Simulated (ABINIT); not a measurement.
# Li2O (Fm-3m) in ABINIT: a series of runs

One crystal, Li2O, is run at these levels: PBEsol, r2SCAN; tasks: band structure.

All numbers are computed with ABINIT 10.8.3 (patched build); they aren't measurements. Logs are shortened: lines on timing, memory, paths and dates and some standing lists are left out, and cuts for length are marked. The log counts tension as positive stress, the text compression.

**1. The crystal as given**

Symmetry: Fm-3m, No. 225, cubic system. The conventional cell has a = 4.654 Å, b = 4.654 Å, c = 4.654 Å, α = 90.00°, β = 90.00°, γ = 90.00°. Around O (site symmetry m-3m) lie 8 Li at 2.02 Å. Li (site symmetry -43m) is surrounded by 4 O at 2.02 Å.

The cell comes from a database or a generator and needn't be the stable form of this composition.

**2. Band structure, PBEsol**

Contents of run.abi:

```
ndtset 2

pp_dirpath "./"
pseudos "O.GGA_PBE-JTH.xml, Li.GGA_PBE-JTH.xml"

acell 6.2184632232 6.2184632232 6.2184632232
rprim
     0.0000000000     0.7071067812     0.7071067812
     0.7071067812     0.0000000000     0.7071067812
     0.7071067812     0.7071067812     0.0000000000
ntypat 2
znucl 8 3
natom 3
typat 1 2 2
xred
     0.0000000000     0.0000000000     0.0000000000
     0.2500000000     0.2500000000     0.2500000000
     0.7500000000     0.7500000000     0.7500000000

ecut 23.0
pawecutdg 45.0
pawxcdev 0

ixc -116133

occopt 3
tsmear 0.05 eV

nstep 100

iomode 3
prtwf 0
prteig 0
prtebands 0
enunit 1
prtden1 1

kptopt1 1
ngkpt1 10 10 10
nshiftk1 1
shiftk1 0.0 0.0 0.0
nband1 10
tolvrs1 1.0e-9

iscf2 -2
getden2 1
nband2 16
nbdbuf2 4
tolwfr2 1.0e-11
kptopt2 -9
ndivsm2 6
prteig2 1
kptbounds2
     0.0000000000     0.0000000000     0.0000000000
     0.5000000000     0.0000000000     0.5000000000
     0.5000000000     0.2500000000     0.7500000000
     0.3750000000     0.3750000000     0.7500000000
     0.0000000000     0.0000000000     0.0000000000
     0.5000000000     0.5000000000     0.5000000000
     0.6250000000     0.2500000000     0.6250000000
     0.5000000000     0.2500000000     0.7500000000
     0.5000000000     0.5000000000     0.5000000000
     0.3750000000     0.3750000000     0.7500000000
```

Potentials or basis: JTH PAW PBE v2.0.

Command:

```console
$ abinit run.abi > log 2>&1
```

run.abo:

```text
.Version 10.8.3 of ABINIT
 DATASET    1 : space group Fm -3 m (#225); Bravais cF (face-center cubic)
================================================================================
 Values of the parameters that define the memory need for DATASET  1.
     intxc =       0    ionmov =       0      iscf =      17    lmnmax =       9
     lnmax =       5     mgfft =      30  mpssoang =       2    mqgrid =    3001
     natom =       3  nloc_mem =       2    nspden =       1   nspinor =       1
    nsppol =       1      nsym =      48    n1xccc =       1    ntypat =       2
    occopt =       3   xclevel =       2
       mpw =         914          nfft =       27000          nkpt =          47
 PAW method is used; the additional fine FFT grid is defined by:
   mgfftf=        40    nfftf =     64000
================================================================================
================================================================================

 DATASET    2 : space group Fm -3 m (#225); Bravais cF (face-center cubic)
================================================================================
 Values of the parameters that define the memory need for DATASET  2.
     intxc =       0    ionmov =       0      iscf =      -2    lmnmax =       9
     lnmax =       5     mgfft =      30  mpssoang =       2    mqgrid =    3001
     natom =       3  nloc_mem =       2    nspden =       1   nspinor =       1
    nsppol =       1      nsym =      48    n1xccc =       1    ntypat =       2
    occopt =       3   xclevel =       2
       mpw =         918          nfft =       27000          nkpt =         103
 PAW method is used; the additional fine FFT grid is defined by:
   mgfftf=        40    nfftf =     64000
================================================================================
================================================================================

--------------------------------------------------------------------------------
------------- Echo of variables that govern the present computation ------------
--------------------------------------------------------------------------------
 -outvars: echo values of preprocessed input variables --------
            acell      6.2184632232E+00  6.2184632232E+00  6.2184632232E+00 Bohr
              amu      1.59994000E+01  6.94100000E+00
             ecut      2.30000000E+01 Hartree
           enunit           1
           getden1          0
           getden2          1
             iscf1         17
             iscf2         -2
                       outvar_i_n : Printing only first  50 k-points.
              ixc     -116133
           jdtset        1    2
                       outvar_i_n : Printing only first  50 k-points.
           kptopt1          1
           kptopt2         -9
         kptrlatt       10    0    0      0   10    0      0    0   10
          kptrlen1     6.21846322E+01
          kptrlen2     3.00000000E+01
            natom           3
            nband1         10
            nband2         16
           nbdbuf1          0
           nbdbuf2          4
           ndtset           2
           ndivsm1          0
           ndivsm2          6
            ngfft          30      30      30
          ngfftdg          40      40      40
             nkpt1         47
             nkpt2        103
            nstep         100
             nsym          48
           ntypat           2
           occopt           3
        pawecutdg      4.50000000E+01 Hartree
         pawxcdev           0
        prtebands           0
           prteig1          0
           prteig2          1
            prtwf           0
            rprim      0.0000000000E+00  7.0710678120E-01  7.0710678120E-01
                       7.0710678120E-01  0.0000000000E+00  7.0710678120E-01
                       7.0710678120E-01  7.0710678120E-01  0.0000000000E+00
           shiftk1     0.00000000E+00  0.00000000E+00  0.00000000E+00
           shiftk2     5.00000000E-01  5.00000000E-01  5.00000000E-01
          spgroup         225
           tolvrs1     1.00000000E-09
           tolvrs2     0.00000000E+00
           tolwfr1     0.00000000E+00
           tolwfr2     1.00000000E-11
           tsmear      1.83746611E-03 Hartree
            typat      1  2  2
           useylm           1
                       outvars : Printing only first  50 k-points.
           xangst      0.0000000000E+00  0.0000000000E+00  0.0000000000E+00
                       1.1634271902E+00  1.1634271902E+00  1.1634271902E+00
                       3.4902815706E+00  3.4902815706E+00  3.4902815706E+00
            xcart      0.0000000000E+00  0.0000000000E+00  0.0000000000E+00
                       2.1985587569E+00  2.1985587569E+00  2.1985587569E+00
                       6.5956762707E+00  6.5956762707E+00  6.5956762707E+00
             xred      0.0000000000E+00  0.0000000000E+00  0.0000000000E+00
[... 252 lines left out ...]
--------------------------------------------------------------------------------

================================================================================
 Non-SCF case, kpt    1 (  0.00000  0.00000  0.00000), residuals and eigenvalues=
  5.98E-12  5.10E-12  8.39E-12  4.89E-12  4.12E-12  3.46E-12  9.33E-12  9.74E-12
  3.47E-12  8.86E-12  1.17E-12  4.88E-12  1.04E-11  5.58E-11  6.59E-10  7.58E-04
 -1.5527E+00 -1.5406E+00 -5.6017E-01  2.9991E-03  2.9991E-03  2.9991E-03
  1.8603E-01  4.3199E-01  4.3199E-01  4.3199E-01  6.8869E-01  6.8869E-01
  6.8869E-01  7.7785E-01  7.7785E-01  1.0024E+00
 Non-SCF case, kpt    2 (  0.02941  0.00000  0.02941), residuals and eigenvalues=
  4.83E-12  9.29E-12  9.55E-13  9.00E-12  4.54E-12  1.92E-12  6.41E-12  3.53E-13
  3.34E-12  2.22E-12  3.98E-12  8.39E-12  8.29E-12  4.93E-11  7.74E-12  1.97E-04
 -1.5526E+00 -1.5407E+00 -5.6009E-01  2.0096E-03  2.5022E-03  2.5022E-03
  1.8727E-01  4.3226E-01  4.3226E-01  4.3289E-01  6.7412E-01  6.9084E-01
[... 593 lines left out ...]
  2.5624E-01  3.9797E-01  4.7611E-01  5.0703E-01  6.1922E-01  6.7645E-01
  8.1906E-01  8.9380E-01  9.4104E-01  9.6901E-01
 Non-SCF case, kpt  102 (  0.38750  0.38750  0.72500), residuals and eigenvalues=
  8.45E-12  5.28E-12  3.80E-12  5.17E-12  5.30E-12  6.01E-12  3.80E-13  3.31E-12
  4.26E-12  1.29E-12  2.27E-12  1.10E-12  1.23E-09  6.14E-08  8.13E-08  6.34E-05
 -1.5466E+00 -1.5454E+00 -5.5045E-01 -7.4211E-02 -5.0576E-02 -3.4458E-02
  2.4567E-01  4.0792E-01  4.7924E-01  5.1243E-01  6.1395E-01  6.9059E-01
  8.1108E-01  8.8876E-01  9.4752E-01  9.7535E-01
 Non-SCF case, kpt  103 (  0.37500  0.37500  0.75000), residuals and eigenvalues=
  4.84E-12  5.39E-12  8.22E-13  1.20E-12  1.01E-12  1.08E-12  2.35E-12  4.72E-12
  6.21E-13  6.44E-13  3.97E-12  1.69E-12  2.80E-10  8.51E-08  1.28E-05  1.01E-04
 -1.5468E+00 -1.5452E+00 -5.5037E-01 -7.0876E-02 -5.2500E-02 -3.6704E-02
  2.3611E-01  4.1781E-01  4.8092E-01  5.1603E-01  6.0758E-01  7.0709E-01
  8.0147E-01  8.8302E-01  9.5473E-01  9.8056E-01

--- !ResultsGS
iteration_state: {dtset: 2, }
comment   : Summary of ground state results
lattice_vectors:
- [  0.0000000,   4.3971175,   4.3971175, ]
- [  4.3971175,   0.0000000,   4.3971175, ]
- [  4.3971175,   4.3971175,   0.0000000, ]
lattice_lengths: [   6.21846,    6.21846,    6.21846, ]
lattice_angles: [ 60.000,  60.000,  60.000, ] # degrees, (23, 13, 12)
lattice_volume:   1.7003339E+02
convergence: {deltae:  0.000E+00, res2:  0.000E+00, residm:  9.996E-12, diffor:  0.000E+00, }
etotal    :  -3.11408372E+01
entropy   :   0.00000000E+00
fermie    :   1.05435773E-01
cartesian_stress_tensor: null
pressure_GPa: null
xred      :
- [  0.0000E+00,   0.0000E+00,   0.0000E+00,  O]
- [  2.5000E-01,   2.5000E-01,   2.5000E-01, Li]
- [  7.5000E-01,   7.5000E-01,   7.5000E-01, Li]
cartesian_forces: null
force_length_stats: {min: null, max: null, mean: null, }
...

 Integrated electronic density in atomic spheres:
 ------------------------------------------------
 Atom  Sphere_radius  Integrated_density
    1        1.41465          4.50706555
    2        1.60265          2.13084159
    3        1.60265          2.13084159

================================================================================

 ----iterations are completed or convergence reached----

 Mean square residual over all n,k,spin=   38.783E-13; max=  99.963E-13
 reduced coordinates (array xred) for    3 atoms
       0.000000000000      0.000000000000      0.000000000000
       0.250000000000      0.250000000000      0.250000000000
       0.750000000000      0.750000000000      0.750000000000

 cartesian coordinates (angstrom) at end:
    1      0.00000000000000     0.00000000000000     0.00000000000000
    2      1.16342719018483     1.16342719018483     1.16342719018483
    3      3.49028157055450     3.49028157055450     3.49028157055450
 length scales=  6.218463223200  6.218463223200  6.218463223200 bohr
              =  3.290669022323  3.290669022323  3.290669022323 angstroms
 Eigenvalues (   eV  ) for nkpt= 103  k points:
 kpt#   1, nband= 16, wtk=  1.00000, kpt=  0.0000  0.0000  0.0000 (reduced coord)
 -42.24982  -41.92226  -15.24301    0.08161    0.08161    0.08161    5.06201   11.75507
  11.75507   11.75507   18.74020   18.74020   18.74020   21.16629   21.16629   27.27661
 kpt#   2, nband= 16, wtk=  1.00000, kpt=  0.0294  0.0000  0.0294 (reduced coord)
 -42.24873  -41.92351  -15.24080    0.05469    0.06809    0.06809    5.09600   11.76244
  11.76244   11.77947   18.34381   18.79876   18.79876   21.19020   21.56810   26.95455
 kpt#   3, nband= 16, wtk=  1.00000, kpt=  0.0588  0.0000  0.0588 (reduced coord)
 -42.24552  -41.92586  -15.23421   -0.02216    0.02823    0.02823    5.19257   11.78500
  11.78500   11.85243   17.55205   18.97263   18.97263   21.26195   22.33538   26.73513
 kpt#   4, nband= 16, wtk=  1.00000, kpt=  0.0882  0.0000  0.0882 (reduced coord)
 -42.23983  -41.93013  -15.22349   -0.13940   -0.03600   -0.03600    5.33684   11.82380
  11.82380   11.97283   16.70190   19.25647   19.25647   21.38151   22.99375   26.87497
 kpt#   5, nband= 16, wtk=  1.00000, kpt=  0.1176  0.0000  0.1176 (reduced coord)
 -42.23277  -41.93527  -15.20897   -0.28451   -0.12144   -0.12144    5.50703   11.88025
  11.88025   12.13882   15.89680   19.64172   19.64172   21.54890   23.27580   27.25076
 kpt#   6, nband= 16, wtk=  1.00000, kpt=  0.1471  0.0000  0.1471 (reduced coord)
 -42.22386  -41.94156  -15.19116   -0.44495   -0.22417   -0.22417    5.67815   11.95535
[... 278 lines left out ...]
 -42.07576  -42.06558  -14.99625   -2.35013   -0.98789   -0.69609    7.59991   10.32533
  12.67109   13.34805   17.08775   17.87605   22.54248   24.47058   25.37139   25.96009
 kpt# 100, nband= 16, wtk=  1.00000, kpt=  0.4125  0.4125  0.6750 (reduced coord)
 -42.07820  -42.06170  -14.98909   -2.24238   -1.13938   -0.78238    7.28028   10.56819
  12.83023   13.59755   16.97373   18.10068   22.44693   24.41583   25.46741   26.17089
 kpt# 101, nband= 16, wtk=  1.00000, kpt=  0.4000  0.4000  0.7000 (reduced coord)
 -42.08124  -42.05730  -14.98294   -2.12907   -1.27363   -0.86431    6.97259   10.82941
  12.95549   13.79701   16.84986   18.40718   22.28773   24.32157   25.60703   26.36802
 kpt# 102, nband= 16, wtk=  1.00000, kpt=  0.3875  0.3875  0.7250 (reduced coord)
 -42.08556  -42.05231  -14.97851   -2.01939   -1.37624   -0.93765    6.68490   11.09997
  13.04073   13.94399   16.70632   18.79182   22.07072   24.18452   25.78331   26.54066
 kpt# 103, nband= 16, wtk=  1.00000, kpt=  0.3750  0.3750  0.7500 (reduced coord)
 -42.09060  -42.04643  -14.97640   -1.92864   -1.42859   -0.99876    6.42490   11.36915
  13.08644   14.04180   16.53312   19.24084   21.80918   24.02832   25.97959   26.68246

== END DATASET(S) ==============================================================
================================================================================

 -outvars: echo values of variables after computation  --------
            acell      6.2184632232E+00  6.2184632232E+00  6.2184632232E+00 Bohr
           etotal1    -3.1140837188E+01
            fcart1    -1.9933788764E-32 -1.9933788764E-32  1.9933788764E-32
                      -2.5913925394E-31 -2.5913925394E-31  2.5913925394E-31
                       2.7907304270E-31  2.7907304270E-31 -2.7907304270E-31
            rprim      0.0000000000E+00  7.0710678120E-01  7.0710678120E-01
                       7.0710678120E-01  0.0000000000E+00  7.0710678120E-01
                       7.0710678120E-01  7.0710678120E-01  0.0000000000E+00
           strten1     1.3514134223E-04  1.3514134223E-04  1.3514134223E-04
                       0.0000000000E+00  0.0000000000E+00  0.0000000000E+00
           xangst      0.0000000000E+00  0.0000000000E+00  0.0000000000E+00
                       1.1634271902E+00  1.1634271902E+00  1.1634271902E+00
                       3.4902815706E+00  3.4902815706E+00  3.4902815706E+00
             xred      0.0000000000E+00  0.0000000000E+00  0.0000000000E+00
                       2.5000000000E-01  2.5000000000E-01  2.5000000000E-01
                       7.5000000000E-01  7.5000000000E-01  7.5000000000E-01
 Calculation completed.
```

Run time: 37 s. Hardware: 1 thread of Arm Neoverse V2, shared host; peak memory 0.12 GiB.

What came out:

| Property | Result |
| --- | --- |
| Free energy | -847.3853 eV |
| Pressure | -4.0 GPa |
| Band gap on the k mesh | 4.78 eV, indirect (least direct gap 4.98 eV) |
| Band gap along the path | 4.78 eV, indirect (least direct gap 4.98 eV) |
| Valence electrons inside the program's atomic spheres | O 4.51; Li 2.13 |

Levels at the corners of the path, in eV from the valence-band top:
| point | band 3 | band 4 | band 5 | band 6 | band 7 | band 8 | band 9 | band 10 |
| --- | --- | --- | --- | --- | --- | --- | --- | --- |
| Γ | -15.32 | 0.00 | 0.00 | 0.00 | 4.98 | 11.67 | 11.67 | 11.67 |
| X | -15.06 | -1.60 | -1.38 | -1.38 | 4.78 | 13.22 | 13.22 | 14.34 |
| W | -15.05 | -1.82 | -1.48 | -1.48 | 6.96 | 10.14 | 13.75 | 13.75 |
| K | -15.06 | -2.01 | -1.51 | -1.08 | 6.34 | 11.29 | 13.00 | 13.96 |
| Γ | -15.32 | 0.00 | 0.00 | 0.00 | 4.98 | 11.67 | 11.67 | 11.67 |
| L | -15.11 | -2.76 | -0.44 | -0.44 | 8.95 | 9.49 | 11.82 | 11.82 |
| U | -15.06 | -2.01 | -1.51 | -1.08 | 6.34 | 11.29 | 13.00 | 13.96 |
| W | -15.05 | -1.82 | -1.48 | -1.48 | 6.96 | 10.14 | 13.75 | 13.75 |
| L | -15.11 | -2.76 | -0.44 | -0.44 | 8.95 | 9.49 | 11.82 | 11.82 |
| K | -15.06 | -2.01 | -1.51 | -1.08 | 6.34 | 11.29 | 13.00 | 13.96 |

Caveat: the PAW data sets were made with another functional, which shifts forces and pressure a little.

**3. Band structure, r2SCAN**

Changes to run.abi since step 2:

```diff
@@ -19,7 +19,8 @@
 
-ecut 23.0
-pawecutdg 45.0
+ecut 28.0
+pawecutdg 50.0
+
+ixc -497498
+usekden 1
 pawxcdev 0
-
-ixc -116133
 
@@ -36,2 +37,3 @@
 prtden1 1
+prtkden1 1
 
@@ -42,3 +44,3 @@
 nband1 10
-tolvrs1 1.0e-9
+tolvrs1 1.0e-7
 
@@ -46,2 +48,3 @@
 getden2 1
+getkden2 1
 nband2 16
```

Potentials or basis: JTH PAW PBE v2.0.

Command:

```console
$ abinit run.abi > log 2>&1
```

Wall time 2.1 min (1 thread of Arm Neoverse V2, shared host); peak memory 0.15 GiB.

The run converged. Its results:

| Item | Value |
| --- | --- |
| Free energy | -846.3991 eV |
| Pressure | -4.1 GPa |
| Band gap on the k mesh | 5.65 eV, indirect (least direct gap 5.79 eV) |
| Band gap along the path | 5.65 eV, indirect (least direct gap 5.79 eV) |
| Valence electrons inside the program's atomic spheres | O 4.54; Li 2.12 |

Levels at the corners of the path, in eV from the valence-band top:
```csv
point,band 4,band 5,band 6,band 7,band 8,band 9
Γ,0.00,0.00,0.00,5.79,12.91,12.91
X,-1.60,-1.34,-1.34,5.65,14.49,14.49
W,-1.73,-1.47,-1.47,7.82,11.21,14.99
K,-1.94,-1.51,-1.05,7.21,12.40,14.21
Γ,0.00,0.00,0.00,5.79,12.91,12.91
L,-2.71,-0.43,-0.43,9.91,10.48,12.92
U,-1.94,-1.51,-1.05,7.21,12.40,14.21
W,-1.73,-1.47,-1.47,7.82,11.21,14.99
L,-2.71,-0.43,-0.43,9.91,10.48,12.92
K,-1.94,-1.51,-1.05,7.21,12.40,14.21
```

Caveat: totals of a meta-GGA on PAW files have another zero than those of a GGA; the PAW data sets were made with another functional, which shifts forces and pressure a little. r2SCAN opens gaps a little over a GGA but as a rule still falls short of measured ones.
